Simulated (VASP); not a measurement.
AgPt:

```xyz
2
Lattice="2.7830 0.0000 0.0000 -1.3915 2.4102 0.0000 0.0000 0.0000 4.7951" Properties=species:S:1:pos:R:3 pbc="T T T"
Ag    0.0000    0.0000    2.3976
Pt    1.3915    0.8034    0.0000
```

The cell comes from a database or a generator and needn't be the stable form of this composition.

```yaml
Program: VASP 6.6.1
Task: relaxation of cell and atoms
Functional: PBEsol
Potentials_or_basis: VASP PAW PBE potentials, release 64 (Ag, Pt)
Cutoff: 600 eV
k_mesh: 18 × 18 × 10
Occupations: gaussian, width 0.1 eV
Spin: no spin polarisation
```

At the start: pressure -5.0 GPa; volume 16.08 Å³/atom.

Question: Where does the relaxation end?

Answer: Over 6 steps the energy falls by 7.1 meV/atom and the volume is 15.64 Å³/atom (-2.7 %); space group P-6m2 (No. 187, to 0.05 Å).

The path:
| step | energy change (eV) | largest force (eV/Å) | pressure (GPa) | volume (Å³) |
| --- | --- | --- | --- | --- |
| 1 | 0.0000 | 0.0000 | -5.04 | 32.16 |
| 2 | 0.0305 | 0.0000 | 10.52 | 29.87 |
| 3 | -0.0141 | 0.0000 | -0.07 | 31.31 |
| 4 | -0.0141 | 0.0000 | 0.04 | 31.29 |
| 5 | -0.0142 | 0.0000 | 0.05 | 31.28 |
| 6 | -0.0142 | 0.0000 | 0.04 | 31.28 |

Final structure:
```cif
data_structure
_symmetry_space_group_name_H-M 'P 1'
_symmetry_Int_Tables_number 1
_cell_length_a 2.7597
_cell_length_b 2.7597
_cell_length_c 4.7425
_cell_angle_alpha 90.000
_cell_angle_beta 90.000
_cell_angle_gamma 120.000
_cell_volume 31.28
loop_
_atom_site_label
_atom_site_type_symbol
_atom_site_fract_x
_atom_site_fract_y
_atom_site_fract_z
_atom_site_occupancy
Ag1 Ag 0.00000 0.00000 0.50000 1
Pt1 Pt 0.66667 0.33333 0.00000 1
```

Caveat: the PAW data sets were made with another functional, which shifts forces and pressure a little.

Cost: the PBEsol cell relaxation behind this (2 atoms in its input) took 2.3 min on one MPI rank of Intel Xeon 6975P-C (Granite Rapids). Command: `mpirun -np 1 vasp_std > vasp.out`. The host was shared with other jobs.
